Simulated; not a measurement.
# TaS2 (R3m): further runs

The runs below take TaS2 through single point, equation of state, with LDA.

Program: an electronic-structure code. These are calculated values, not measurements. Logs are shortened: lines on timing, memory, paths and dates and some standing lists are left out, and cuts for length are marked.

**1. The structure**

Symmetry: R3m, No. 160, trigonal system. The conventional cell has a = 3.338 Å, b = 3.338 Å, c = 18.985 Å, α = 90.00°, β = 90.00°, γ = 120.00°. Around Ta (site symmetry 3m) lie 6 S at 2.47 Å. S (site symmetry 3m) is surrounded by 3 Ta at 2.47 Å. Around S (site symmetry 3m) lie 3 Ta at 2.47 Å.

Measurements of this composition are mostly on another form, of space group No. 194.

**2. Single point, LDA, 19.13 Å³/atom (volume scaled by 0.94)**

File input.yaml:

```yaml
crystal:
  lattice:
    - [1.6347460483, 0.9438210711, 6.1992260361]
    - [-1.6347460483, 0.9438210711, 6.1992260361]
    - [0.0, -1.8876421421, 6.1992260361]
  atoms:
    - { symbol: Ta, position: [0.16674899, 0.16674899, 0.16674899] }
    - { symbol: S, position: [0.41844593, 0.41844593, 0.41844593] }
    - { symbol: S, position: [0.58180508, 0.58180508, 0.58180508] }
kpoints:
  mp_grid: { grid: [9, 9, 9] }
scf:
  occupations: { method: fermi_dirac, width: 0.05 }
hamiltonian:
  xc: lda
  pseudopotentials: { kind: all_electron, lapw: { basis_error: 0.002 } }
output:
  forces: true
  stress: true
  eigenvalues: true
```

Potentials or basis: all-electron LAPW, scalar-relativistic.

Command:

```sh
$ dft run input.yaml --threads 2 --pin off --max-ram 6144MiB --backend cpu --events-out ev --progress --plain --runs-dir out
```

Output:

```text
Warning: RAYON_NUM_THREADS=2 ignored (pool sized by the plan → 2); use --threads N
LAPW: plane waves up to 8.261 Å⁻¹, error target 2.0e-3 eV per atom; small_component_spin mean_spin; S in spheres of 1.032 Å, 14 of its electrons in bands, Dirac shells []; Ta in spheres of 1.391 Å, 37 of its electrons in bands, Dirac shells [] (how accurate: hamiltonian.pseudopotentials.lapw.basis_error, Limitations)
Engine: dft, x86_64-unknown-linux-gnu
Pseudopotentials: kind: all_electron
Pseudopotential: Ta, LAPW, valence charge 37, lapw/all_electron/scalar/gaussian/Ta, Koelling and Harmon's equation, gaussian nucleus
Pseudopotential: S, LAPW, valence charge 14, lapw/all_electron/scalar/gaussian/S, Koelling and Harmon's equation, gaussian nucleus
Functional definition: SPW92
  exchange = slater_x
  correlation = pw_c
Crystal: 3 atoms, lattice volume = 57.389 Å³
Basis set: ecut = 260.0249968813298 eV, 563 PW (Γ), FFT grids on a1−a3, a2−a3, a3, exchange–correlation at level 2
Bands: 39, of which v1, the nominal top of the filled ones, is band 33 counted from 1 (32 counted from 0)
Symmetry: 6 space group operations
Space group: R3m (ITA 160), of the structure as read, at distance tolerance 3.9e-5 Å
k-points: 85 of 729 (time reversal used)
Non-local potential: Ta, projectors of the file, none
Non-local potential: S, projectors of the file, none
Initial density: superposition of atomic densities (chi_scale 0.1, normalization cell, long waves kept (reshape's long-wave potential 0.28 eV rms))
Initial wavefunctions: plane waves of lowest kinetic energy (no species holds an atomic orbital)
Functional: x = slater, c = lda
iter 1 solved again at ethr=2.00e-3 eV; its pass at ethr=1.00e-1 eV (dr2=1.30e0 eV) is discarded
SCF iter   1: F=—  HF=-445984.015585 eV  |F-HF|=—  |Δ(HF+E_count)|=         —  Δρ=4.24e-2  dr2=1.30e0  ethr=2.00e-3  ⟨swp⟩=2.0  Hψ=22132  notcnv=0
preconditioner: auto → LDOS  [metal: Δε(μ)=0.029 eV  Ē_g=16.400 eV  σ=0.050 eV  W_gap=0.14  n_scr=22 (ndim 8)  ℏωp=27.3 eV  f_vac=0.143  D(μ)=2.38/eV (n_scr^D=22)  β→1.0]
SCF iter   2: F=—  HF=-445983.662718 eV  |F-HF|=—  |Δ(HF+E_count)|=   3.53e-1  Δρ=2.24e-2  dr2=4.18e-1  ethr=2.00e-3  ⟨swp⟩=3.0  Hψ=11206  notcnv=0
iter 3 solved again at ethr=4.62e-5 eV; its pass at ethr=6.43e-4 eV (dr2=3.00e-2 eV) is discarded
SCF iter   3: F=—  HF=-445983.489566 eV  |F-HF|=—  |Δ(HF+E_count)|=   1.73e-1  Δρ=6.09e-3  dr2=3.00e-2  ethr=4.62e-5  ⟨swp⟩=2.0  Hψ=17675  notcnv=0
SCF iter   4: F=—  HF=-445983.443760 eV  |F-HF|=—  |Δ(HF+E_count)|=   4.58e-2  Δρ=3.16e-3  dr2=6.91e-3  ethr=4.62e-5  ⟨swp⟩=2.0  Hψ=9474  notcnv=0
SCF iter   5: F=—  HF=-445983.437198 eV  |F-HF|=—  |Δ(HF+E_count)|=         —  Δρ=1.01e-3  dr2=7.30e-4  ethr=1.06e-5  ⟨swp⟩=2.2  Hψ=9436  notcnv=0
the basis was enlarged: its passes take 4.7 MiB over the memory plan, 2 of 2 planned eigensolver slots
SCF iter   6: F=—  HF=-445983.436904 eV  |F-HF|=—  |Δ(HF+E_count)|=   2.94e-4  Δρ=2.41e-4  dr2=4.60e-5  ethr=1.12e-6  ⟨swp⟩=2.0  Hψ=9416  notcnv=0
SCF iter   7: F=—  HF=-445983.436892 eV  |F-HF|=—  |Δ(HF+E_count)|=   1.13e-5  Δρ=5.31e-5  dr2=1.37e-6  ethr=7.07e-8  ⟨swp⟩=2.0  Hψ=9416  notcnv=0
SCF iter   8: F=-445983.436893 eV  HF=-445983.436893 eV  |F-HF|=5.51e-8  |Δ(HF+E_count)|=   1.72e-7  Δρ=8.73e-6  dr2=4.60e-8  ethr=2.11e-9  ⟨swp⟩=2.7  Hψ=9492  notcnv=0
SCF 1 converged in 8 iterations: F = -445983.436893 eV  dr2 = 4.60e-8
SCF converged after 8 iterations
Free energy (F): -445983.436893 eV
Harris-Foulkes:  -445983.436893 eV  (|F-HF|=5.51e-8)
Internal energy: -445983.419761 eV  (E = F + TS)
E sigma→0 (E₀):  -445983.428327 eV
Entropy (-TS):   -0.017132 eV (-5.711 meV/atom)
Fermi energy:    11.910809 eV
--- Per-component energies (eV) ---
  E_band       = -4700.437147
  E_kinetic    = 495274.465689
  E_xc         = -9702.934343
  E_electrostatic = -931554.951107  (all electrons and nuclei)
  E_smearing   = -0.017132  (= −TS)
  E_closure    = 0.000000  (closes the sum)
  E_atoms      = -445959.951716  (free atoms, spherical and without spin; not in F)
  Σ components = -445983.436893   (vs F -445983.436893, Δ=0.00e0)
  Basis errors (estimates in eV, not in F): energy 9.0e-4 per atom: plane waves 8.1e-4 (4.8e-4 summed), levels above the bands 1.4e-74, relativity 9.5e-9, radial functions 8.0e-5, core shells 3.0e-6; eigenvalues (radial functions only) 2.4e-6; not estimated: angular momenta, meshes, grids; target (lapw.basis_error) 2.0e-3; muffin-tin radii S 1.032 Å, Ta 1.391 Å
--- Forces (eV/Å), atoms counted from 1 ---
  atom   1  Ta     0.00000000    -0.00000000    -0.01646755
  atom   2  S      0.00000000    -0.00000000    -0.68819498
  atom   3  S     -0.00000000     0.00000000     0.70465474
  max |Σ_I F_I| component: 7.79e-6 eV/Å
--- Stress (GPa, compression-positive) ---
        2.012200       0.000000      -0.000000
        0.000000       2.012200       0.000000
       -0.000000       0.000000       4.183043
  P = ⅓ Tr σ = 2.7358 GPa (27.358 kbar)
--- Band table (eV; the first three rows and the last of 85) ---
  k-point 0: bands = ["-204.2678", "-204.2678", "-204.2534", "-204.2467", "-204.2467", "-192.0324", "-192.0281", "-137.7370", "-137.7370", "-137.7324", "-137.7324", "-137.7024", "-137.6986", "-55.7209", "-22.3240", "-22.1526", "-22.1526", "-7.5988", "-7.5611", "-7.5611", "-7.5601", "-7.5587", "-7.5454", "-7.5454", "-2.4272", "-0.3631", "5.6597", "9.3576", "9.3576", "10.5975", "10.5975", "11.5907", "12.6146", "15.3402", "15.3402", "15.6739", "15.6739", "16.8322", "20.0939"]
  k-point 1: bands = ["-204.2678", "-204.2678", "-204.2534", "-204.2467", "-204.2467", "-192.0324", "-192.0281", "-137.7370", "-137.7370", "-137.7324", "-137.7324", "-137.7024", "-137.6986", "-55.7187", "-22.3150", "-22.1991", "-22.1631", "-7.5958", "-7.5629", "-7.5615", "-7.5598", "-7.5576", "-7.5468", "-7.5456", "-2.2335", "-0.3274", "5.8921", "8.8517", "9.5376", "10.0168", "10.3030", "11.6527", "12.5813", "15.1763", "15.3871", "15.5410", "15.7446", "17.7225", "20.8137"]
  k-point 2: bands = ["-204.2678", "-204.2678", "-204.2534", "-204.2467", "-204.2467", "-192.0324", "-192.0281", "-137.7370", "-137.7370", "-137.7324", "-137.7324", "-137.7024", "-137.6985", "-55.7132", "-22.3150", "-22.2922", "-22.1896", "-7.5882", "-7.5684", "-7.5653", "-7.5566", "-7.5533", "-7.5505", "-7.5462", "-1.7104", "-0.2304", "6.4407", "7.9056", "9.0251", "9.7077", "9.9962", "11.3528", "12.1080", "14.8471", "15.3799", "15.8778", "16.5161", "19.2019", "20.8413"]
  k-point 84: bands = ["-204.2678", "-204.2678", "-204.2534", "-204.2467", "-204.2467", "-192.0324", "-192.0281", "-137.7370", "-137.7369", "-137.7324", "-137.7324", "-137.7024", "-137.6985", "-55.7187", "-22.3151", "-22.1991", "-22.1631", "-7.5957", "-7.5629", "-7.5615", "-7.5598", "-7.5576", "-7.5468", "-7.5456", "-2.0626", "-0.6542", "6.8243", "8.8265", "9.1593", "9.5150", "10.3429", "10.6893", "13.1787", "15.3126", "15.4126", "15.6434", "15.8279", "17.9441", "21.1823"]
```

Wall time 42 s (2 threads of Intel Xeon Platinum 8375C at 2.90GHz (Ice Lake), shared host); peak memory 0.54 GiB.

What came out:

```yaml
Free_energy: -445983.4369 eV
Pressure: 2.7 GPa
Largest_force: 0.705 eV/Å
Band_gap_on_the_k_mesh: none (metal or under the smearing width)
```

**3. Single point, LDA, 19.54 Å³/atom (volume scaled by 0.96)**

Edit input.yaml of step 2 so:

```diff
@@ -2,5 +2,5 @@
   lattice:
-    - [1.6347460483, 0.9438210711, 6.1992260361]
-    - [-1.6347460483, 0.9438210711, 6.1992260361]
-    - [0.0, -1.8876421421, 6.1992260361]
+    - [1.6462587237, 0.9504679173, 6.2428839959]
+    - [-1.6462587237, 0.9504679173, 6.2428839959]
+    - [0.0, -1.9009358346, 6.2428839959]
   atoms:
```

Potentials or basis: all-electron LAPW, scalar-relativistic.

Command:

```sh
$ dft run input.yaml --threads 2 --pin off --max-ram 6144MiB --backend cpu --events-out ev --progress --plain --runs-dir out
```

It took 42 s on 2 threads of Intel Xeon Platinum 8375C at 2.90GHz (Ice Lake), shared host; peak memory 0.54 GiB.

It converged, with:

```
Free energy            : -445983.4460 eV
Pressure               : -0.3 GPa
Largest force          : 0.347 eV/Å
Band gap on the k mesh : none (metal or under the smearing width)
```

**4. Single point, LDA, 19.94 Å³/atom (volume scaled by 0.98)**

Edit input.yaml of step 3 so:

```diff
@@ -2,5 +2,5 @@
   lattice:
-    - [1.6462587237, 0.9504679173, 6.2428839959]
-    - [-1.6462587237, 0.9504679173, 6.2428839959]
-    - [0.0, -1.9009358346, 6.2428839959]
+    - [1.657612591, 0.9570230756, 6.2859397289]
+    - [-1.657612591, 0.9570230756, 6.2859397289]
+    - [0.0, -1.9140461512, 6.2859397289]
   atoms:
```

Command:

```sh
$ dft run input.yaml --threads 2 --pin off --max-ram 6144MiB --backend cpu --events-out ev --progress --plain --runs-dir out
```

Wall time 43 s (2 threads of Intel Xeon Platinum 8375C at 2.90GHz (Ice Lake), shared host); peak memory 0.54 GiB.

It converged, with:

```yaml
Free_energy: -445983.4334 eV
Pressure: -3.0 GPa
Largest_force: 0.016 eV/Å
Band_gap_on_the_k_mesh: none (metal or under the smearing width)
```

**5. Single point, LDA, 20.35 Å³/atom**

Edit input.yaml of step 4 so:

```diff
@@ -2,5 +2,5 @@
   lattice:
-    - [1.657612591, 0.9570230756, 6.2859397289]
-    - [-1.657612591, 0.9570230756, 6.2859397289]
-    - [0.0, -1.9140461512, 6.2859397289]
+    - [1.6688130158, 0.9634896439, 6.328413583]
+    - [-1.6688130158, 0.9634896439, 6.328413583]
+    - [0.0, -1.9269792878, 6.328413583]
   atoms:
```

Command:

```sh
$ dft run input.yaml --threads 2 --pin off --max-ram 6144MiB --backend cpu --events-out ev --progress --plain --runs-dir out
```

Wall time 46 s (2 threads of Intel Xeon Platinum 8375C at 2.90GHz (Ice Lake), shared host); peak memory 0.53 GiB.

It converged, with:

* Free energy: -445983.4014 eV
* Pressure: -5.4 GPa
* Largest force: 0.299 eV/Å
* Band gap on the k mesh: none (metal or under the smearing width)

**6. Single point, LDA, 20.76 Å³/atom (volume scaled by 1.02)**

Edit input.yaml of step 5 so:

```diff
@@ -2,5 +2,5 @@
   lattice:
-    - [1.6688130158, 0.9634896439, 6.328413583]
-    - [-1.6688130158, 0.9634896439, 6.328413583]
-    - [0.0, -1.9269792878, 6.328413583]
+    - [1.6798650797, 0.969870556, 6.3703248281]
+    - [-1.6798650797, 0.969870556, 6.3703248281]
+    - [0.0, -1.939741112, 6.3703248281]
   atoms:
```

Potentials or basis: all-electron LAPW, scalar-relativistic.

Command:

```sh
$ dft run input.yaml --threads 2 --pin off --max-ram 6144MiB --backend cpu --events-out ev --progress --plain --runs-dir out
```

Wall time 43 s (2 threads of Intel Xeon Platinum 8375C at 2.90GHz (Ice Lake), shared host); peak memory 0.54 GiB.

The run converged. Its results:

- Free energy: -445983.3519 eV
- Pressure: -7.6 GPa
- Largest force: 0.581 eV/Å
- Band gap on the k mesh: none (metal or under the smearing width)

**7. Single point, LDA, 21.16 Å³/atom (volume scaled by 1.04)**

Edit input.yaml of step 6 so:

```diff
@@ -2,5 +2,5 @@
   lattice:
-    - [1.6798650797, 0.969870556, 6.3703248281]
-    - [-1.6798650797, 0.969870556, 6.3703248281]
-    - [0.0, -1.939741112, 6.3703248281]
+    - [1.6907736002, 0.9761685932, 6.4116917329]
+    - [-1.6907736002, 0.9761685932, 6.4116917329]
+    - [0.0, -1.9523371864, 6.4116917329]
   atoms:
```

Command:

```sh
$ dft run input.yaml --threads 2 --pin off --max-ram 6144MiB --backend cpu --events-out ev --progress --plain --runs-dir out
```

Wall time 40 s (2 threads of Intel Xeon Platinum 8375C at 2.90GHz (Ice Lake), shared host); peak memory 0.53 GiB.

It converged, with:

```yaml
Free_energy: -445983.2867 eV
Pressure: -9.5 GPa
Largest_force: 0.843 eV/Å
Band_gap_on_the_k_mesh: none (metal or under the smearing width)
```

**8. Single point, LDA, 21.57 Å³/atom (volume scaled by 1.06)**

Edit input.yaml of step 7 so:

```diff
@@ -2,5 +2,5 @@
   lattice:
-    - [1.6907736002, 0.9761685932, 6.4116917329]
-    - [-1.6907736002, 0.9761685932, 6.4116917329]
-    - [0.0, -1.9523371864, 6.4116917329]
+    - [1.7015431491, 0.9823863952, 6.4525316348]
+    - [-1.7015431491, 0.9823863952, 6.4525316348]
+    - [0.0, -1.9647727904, 6.4525316348]
   atoms:
```

Command:

```sh
$ dft run input.yaml --threads 2 --pin off --max-ram 6144MiB --backend cpu --events-out ev --progress --plain --runs-dir out
```

It took 45 s on 2 threads of Intel Xeon Platinum 8375C at 2.90GHz (Ice Lake), shared host; peak memory 0.53 GiB.

The run converged. Its results:

```
Free energy            : -445983.2074 eV
Pressure               : -11.2 GPa
Largest force          : 1.086 eV/Å
Band gap on the k mesh : none (metal or under the smearing width)
```

Caveat: forces of over 1 eV/Å show positions far from the minimum, so gaps and moduli don't describe the material at rest.

**9. Equation of state, LDA**

Potentials or basis: all-electron LAPW, scalar-relativistic.

No new run: the results of the series are fitted here.

Results:

| Property | Result |
| --- | --- |
| Equilibrium volume | 19.50 Å³/atom |
| Bulk modulus at fixed shape and positions | 138 GPa |
| Pressure derivative of the bulk modulus | 4.2 |

Energy against volume, from the lowest point:
| volume (Å³/atom) | energy (meV/atom) |
| --- | --- |
| 19.130 | 3.04 |
| 19.537 | 0.00 |
| 19.944 | 4.19 |
| 20.351 | 14.87 |
| 20.758 | 31.38 |
| 21.165 | 53.12 |
| 21.572 | 79.53 |

Caveat: the cell was scaled at fixed shape and fractional positions, which overstates the stiffness of a crystal with free parameters, most of all of layers and chains.
